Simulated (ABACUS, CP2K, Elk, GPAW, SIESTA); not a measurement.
**The equilibrium volume of Al**

**What was measured.** The equilibrium volume of Al (Aluminum) (Fm-3m) is reported as 16.6 Å³/atom at 298.15 K (COD entry, doi:10.1063/1.1698520). The runs below try to reproduce it.

Space group Fm-3m (No. 225). a = 4.050 Å, b = 4.050 Å, c = 4.050 Å, α = 90.00°, β = 90.00°, γ = 90.00°
| atom | site | symmetry | x | y | z |
| --- | --- | --- | --- | --- | --- |
| Al | 4a | m-3m | 0.0000 | 0.0000 | 0.0000 |

| rung | level | program and potentials | cutoff (eV) | k mesh | smearing | core time | chip | equilibrium volume (Å³/atom) | miss | notes |
| --- | --- | --- | --- | --- | --- | --- | --- | --- | --- | --- |
| GGA | PW91 | GPAW, PAW data sets generated for this functional | 600 | 11 × 11 × 11 | fermi-dirac 0.05 | 16 s | AMD EPYC 9R45 Zen 5 | 16.63 | +0.2 % | - |
| GGA | OLYP | GPAW, PAW data sets generated for this functional | 600 | 11 × 11 × 11 | fermi-dirac 0.05 | 28 s | Intel Xeon Platinum 8559C Emerald Rapids | 16.35 | -1.5 % | - |
| GGA | PBEsol | GPAW, PAW data sets generated for this functional | 600 | 11 × 11 × 11 | fermi-dirac 0.05 | 28 s | Intel Xeon Platinum 8488C Sapphire Rapids | 16.24 | -2.2 % | - |
| GGA | PBEint | GPAW, PAW data sets generated for this functional | 600 | 11 × 11 × 11 | fermi-dirac 0.05 | 28 s | Intel Xeon Platinum 8488C Sapphire Rapids | 16.37 | -1.4 % | - |
| GGA | RPBE | GPAW, the program's PAW data sets (release 1.2.1) made for this functional | 600 | 11 × 11 × 11 | fermi-dirac 0.05 | 31 s | AMD EPYC 7B13 Zen 3 | 16.85 | +1.5 % | - |
| GGA + dispersion | PBEsol+D3(zero damping) | GPAW, PAW data sets generated for this functional | 600 | 11 × 11 × 11 | fermi-dirac 0.05 | 32 s | AMD EPYC 7B13 Zen 3 | 15.93 | -4.0 % | - |
| GGA | SOGGA | GPAW, PAW data sets generated for this functional | 600 | 11 × 11 × 11 | fermi-dirac 0.05 | 33 s | AMD EPYC 7B13 Zen 3 | 16.21 | -2.3 % | - |
| GGA | PBE | ABACUS, PseudoDojo NC SR 0.4.1 PBE standard, plane waves | 558 | 11 × 11 × 11 | fermi-dirac 0.05 | - | Intel Xeon Platinum 8488C Sapphire Rapids | 16.46 | -0.8 % | - |
| LDA | LDA | Elk, all-electron APW+lo, large basis | - | 11 × 11 × 11 | fermi-dirac 0.05 | - | Arm Neoverse V1 | 15.83 | -4.6 % | - |
| GGA | PBEsol | CP2K, POTENTIAL_UZH Al GTH-PBE-q3; TZVP-MOLOPT-PBE-GTH basis | - | 11 × 11 × 11 | fermi-dirac 0.05 | - | Arm Neoverse V1 | 16.47 | -0.8 % | atomic basis; potentials made for PBE |
| GGA | PBEsol | SIESTA, files PseudoDojo sr-pbesol-0.4.1-standard, DZP (energy shift 0.003 Ry) | - | 11 × 11 × 11 | fermi-dirac 0.05 | - | Arm Neoverse N1 | 16.22 | -2.3 % | atomic basis |

Times are single runs on shared hosts and different chips, so they are rough; meshes, cutoffs and the tasks' sizes weigh on the time. Task: equation of state. All rows: no spin polarisation. Smearing widths are in eV. For a metal such meshes aren't converged. Meshes are those of the run's cell of 1 atom unless a note names another. Misses use the values as printed. Runs on faulty files, with rough fits or with known faults for this quantity aren't shown. No row holds spin-orbit coupling.

By rung: LDA 15.83; GGA 16.21 to 16.85; GGA + dispersion 15.93; GGA in atomic bases 16.22 to 16.47 (Å³/atom). Measured: 16.6 Å³/atom at 298.15 K (COD entry, doi:10.1063/1.1698520). Closest, coarse meshes and atomic bases left aside, is PW91 (+0.2 %), and PBE misses by -0.8 % on plain settings. The runs are for a static lattice, while measurements hold temperature and zero-point motion.
